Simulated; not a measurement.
This input for AuTe2 was spoiled on purpose:

```yaml
crystal:
  lattice:
    - [2.92347697, -1.69186133, 0.00435766]
    - [2.92347697, 1.69186133, 0.00435766]
    - [0.00329221, 0.0, 4.15098731]
  atoms:
    - { symbol: Te, position: [0.6693066703, 0.6693066703, 0.7122739983] }
    - { symbol: Te, position: [0.3306933297, 0.3306933297, 0.2877260017] }
    - { symbol: Au, position: [0.0, 0.0, 0.0] }
basis:
  ecutwfc: 420
  ecutrho_ratio: 4
kpoints:
  mp_grid: { grid: [10, 10, 8] }
hamiltonian:
  xc: pbe
scf:
  occupations: { method: gaussian, width: 0.05 }
  max_iter: 75
output:
  forces: true
  stress: true
magnetization:
  noncollinear: true
  spin_orbit: true
```

Launched as:
```sh
dft run input.yaml --threads 4 --pin off --max-ram 7168MiB --backend cpu --events-out ev --progress --plain --runs-dir out
```

What the program printed:

SCF trace (energy estimate counted from the last row):
| iteration | ΔE (eV) | density residual (eV) | M (μB) |
| --- | --- | --- | --- |
| 1 | -3.390 | 1.38e1 | 0.00e0 |
| 2 | -1.311 | 5.25e0 | 0.00e0 |
| 3 | -0.047 | 2.05e-1 | 0.00e0 |
| 4 | -3.3e-03 | 8.43e-3 | 0.00e0 |
| 5 | -2.5e-04 | 1.03e-3 | 0.00e0 |
| 6 | -1.4e-05 | 9.52e-5 | 0.00e0 |
| 7 | 0.000 | 3.04e-6 | 0.00e0 |
| 8 | 0.000 | 2.70e-7 | 0.00e0 |
| 9 | 0.000 | 9.06e-9 | 0.00e0 |

```
SCF 1 converged in 9 iterations: F = -27136.257477 eV  dr2 = 9.06e-9
SCF converged after 9 iterations
Magnetization: |M| = 0.0000 μB,  M = (+0.0000, +0.0000, +0.0000) μB
Absolute magnetization: 0.0000 μB (∫|m|)
  site 0: m = (+0.0000, +0.0000, +0.0000) μB, |m| = 0.0000 μB  (R = 0.94 Å)
  site 1: m = (+0.0000, +0.0000, +0.0000) μB, |m| = 0.0000 μB  (R = 0.94 Å)
  site 2: m = (+0.0000, +0.0000, +0.0000) μB, |m| = 0.0000 μB  (R = 0.94 Å)
Free energy (F): -27136.257477 eV
E sigma→0 (E₀):  -27136.257032 eV
Entropy (-TS):   -0.000889 eV (-0.296 meV/atom)
Fermi energy:    30.081698 eV
--- Forces (eV/Å), atoms counted from 1 ---
  atom   1  Te    -0.65385401     0.00000000    -8.45116514
  atom   2  Te     0.65385401     0.00000000     8.45116514
  atom   3  Au     0.00000000     0.00000000     0.00000000
--- Stress (GPa, compression-positive) ---
      267.278598       0.000000       2.336466
        0.000000     262.598276       0.000000
        2.336466       0.000000     230.925071
  P = ⅓ Tr σ = 253.6006 GPa (2536.006 kbar)
```

What is wrong with it?

A lattice far too small. Against the sound input: crystal.lattice: changed (the cap on iterations is only a precaution).

The run converged all the same; its pressure of 254 GPa shows the fault against the sound run's. Its energy lies 5376 meV/atom from the sound one. Cost: 28 s on 4 threads of Arm Neoverse V1, with other jobs on the host, peak memory 1.1 GiB. The run before the change (PBE with spin–orbit coupling, 420 eV, 10×10×8 mesh) gave:

| run | P (GPa) | gap on the mesh (eV) | cell moment (μB) | largest force component (eV/Å) |
| --- | --- | --- | --- | --- |
| sound | -0.1 | metal | 0.00 (no moment typed) | 0.003 |
| spoiled | 253.6 | metal | 0.00 (no moment typed) | 8.451 |

The chain of runs began from a cell as deposited in COD, expanded in volume. The relaxation kept the space group but changed the cell's proportions, one axis by 4 % at equal volume, so the results may not describe the measured structure. At a tolerance of 0.15 Å the relaxed cell reads as P-3m1. The database's entry of this formula in the relaxed cell's space group, C2/m, has axes of 4.415 × 5.070 × 7.195 Å and 26.84 Å³/atom (1988), the relaxed one 4.230 × 5.189 × 7.309 Å and 26.73.
